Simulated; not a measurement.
Two states of BaY$_{2}$NiO$_{5}$

```yaml
crystal:
  lattice:
    - [0.00000, 5.73445, 0.00000]
    - [3.74218, 0.00000, 0.00000]
    - [1.87109, 2.86723, -5.63003]
  atoms:
    - { symbol: Ba, position: [0.00000, 0.00000, 0.00000] }
    - { symbol: Ni, position: [0.50000, 0.50000, 0.00000] }
    - { symbol: Y, position: [0.70250, 0.20250, 0.59500] }
    - { symbol: Y, position: [0.29750, 0.79750, 0.40500] }
    - { symbol: O, position: [0.11100, 0.35120, 0.29760] }
    - { symbol: O, position: [0.59140, 0.35120, 0.29760] }
    - { symbol: O, position: [0.88900, 0.64880, 0.70240] }
    - { symbol: O, position: [0.40860, 0.64880, 0.70240] }
    - { symbol: O, position: [0.50000, 0.00000, 0.00000] }
```

The numbers come from plane-wave PAW DFT: PBE, with U_eff = 4.35 eV on Ni d (all-electron-ortho-atomic projectors), 420 eV, 5×5×5 Γ-centred k points, tetrahedron occupations. Nothing was relaxed.

State A: Ni2 up (collinear spin). State B: no moments (no spin polarisation).

Compare the two self-consistent states.

State A is lower by 144.2 meV an atom at zero smearing.

| state | free energy (meV/atom) | largest moment in a small sphere (μB) | net moment (μB/cell) | gap on mesh (eV) | pressure (GPa) | largest force (eV/Å) |
| --- | --- | --- | --- | --- | --- | --- |
| A | 0.0 | 1.59 | 2.00 | 1.89 | 6.0 | 0.17 |
| B | 144.2 | 0.00 | 0.00 | metal | 4.3 | 0.50 |

Origin: a database entry at a rescaled volume. Caveats: empty levels are not fully converged; the mesh misses a band edge that the path finds; gaps of Fe, Co and Ni magnets come out low on these datasets; forces and stress under tetrahedra may miss the slope of the energy; the k mesh is coarse if the cell is a metal.

Time and hardware: of two timed runs behind this (inputs of 9 atoms), the shorter took 9.5 s of wall time and the longer 1.9 min, on 2 threads (processor not recorded). The program was a development build.
